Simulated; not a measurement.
## Compressing AlGa3N4: a fit and a missing row

AlGa3N4, P-43m, a = 4.468 Å. The structure is a Materials Project entry; whether it is the stable form wasn't checked. The program: PBEsol, PAW, 420 eV, Γ-centred 6×6×6 mesh on 8 atoms, Gaussian smearing 0.02 eV; no spin polarisation. Shape and atoms are relaxed at each volume; pressure is positive in compression.

```
V (Å³/atom) P (GPa)
      9.809        ?
     10.143    22.04
     10.478    13.50
     10.812     6.22
     11.147    -0.01
     11.481    -5.32
     11.815    -9.87
     12.261   -14.89
```

Question: Take V0 = 11.147 Å³/atom, count pressures from its P0 = -0.01 GPa, fit the third-order Birch–Murnaghan form to the other rows, and predict the missing pressure.

Answer: With the Eulerian strain f = ½[(V0/V)^(2/3) − 1] and y = (P − P0)/[3f(1 + 2f)^(5/2)], the form is the line y = B0 + 1.5 B0 (B0′ − 4) f. Rows (f, y): 0.03247, 193.4; 0.02106, 192.9; 0.01028, 192.0; -0.00974, 190.9; -0.01903, 190.3; -0.03076, 189.0. Means f = 0.0007133, y = 191.42; Σ(Δf)² = 0.003004, ΣΔfΔy = 0.2023; the slope is their ratio. y = 191.4 + 67.34 f GPa, so B0 = 191.4 GPa and B0′ = 4 + 2 × (67.34)/(3 × 191.4) = 4.23. At V = 9.809, f = 0.04449, y = 194.40 and P = 32.10 GPa. The run gave 32.04 GPa, so the fit is 0.06 GPa too high, a small miss on the scale of the series.

Wall times with 8 atoms in the input, where recorded: PBEsol relaxation (7 runs), 2.5 to 3.6 s each on 2 threads of Intel Xeon 6975P-C (Granite Rapids); PBEsol cell relaxation, 13 s on 2 threads of Arm Neoverse V2. Each time covers all that its run computed. The hosts were shared with other jobs. The program was a development build.
